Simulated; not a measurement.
The system is FeSi2 (Linzhiite).

```
Fe Si
1.0
     2.68400    0.00000    0.00000
     0.00000    2.68400    0.00000
     0.00000    0.00000    5.12800
Fe Si
1 2
Direct
  0.00000 0.00000 0.00000
  0.50000 0.50000 0.73000
  0.50000 0.50000 0.27000
```

Base run:

- Program: an electronic-structure code
- Functional: PBEsol
- Potentials or basis: built-in PAW
- Cutoff: 420 eV (not typed: the program's choice for these potentials)
- k mesh: 8 × 8 × 5
- Occupations: fermi-dirac, width 0.05 eV
- Spin: collinear spin, ferromagnetic start
- Starting moments: [0.8, 0.0, 0.0] μB
- Fixed moment: 0.8 μB

Its results: pressure 1.0 GPa; site moments Fe +0.72; Si +0.01 μB; largest force 0.147 eV/Å.

Task: After a change of settings the same cell gave: pressure 42.3 GPa; site moments Fe +2.95; Si +0.32 μB; largest force 2.838 eV/Å. Which change was it?
A. fixed moment from 0.8 μB to 4.5 μB; moments at the start from [0.8, 0.0, 0.0] to [4.5, 0.0, 0.0]
B. fixed moment from 0.8 μB to 1.5 μB; moments at the start from [0.8, 0.0, 0.0] to [1.5, 0.0, 0.0]
C. fixed moment from 0.8 μB to 3.8 μB; moments at the start from [0.8, 0.0, 0.0] to [3.8, 0.0, 0.0]
D. fixed moment from 0.8 μB to 3 μB; moments at the start from [0.8, 0.0, 0.0] to [3.0, 0.0, 0.0]

Result: A.

Caveats: the total moment is fixed, so each spin has its own Fermi level; the PAW data sets come from PBE, with cores solved anew for the run's functional, which leaves a small shift of forces and pressure; the thresholds are loose for stress; the pressure on the cell as given is tens of GPa (some runs); forces of over 1 eV/Å show positions far from the minimum, so gaps and moduli don't describe the material at rest (some runs).

Run times: 7 timed runs behind this (PBEsol single point; inputs of 3 atoms) took 3.5 to 5.8 s of wall time each (median 5 s), on 2 threads of AMD EPYC 7R43 (Zen 3). Launch command: `dft run input.yaml --threads 2 --pin off --max-ram 5632MiB --backend cpu --events-out ev --progress --plain --runs-dir out`. The hosts were shared with other jobs. The program was a development build.
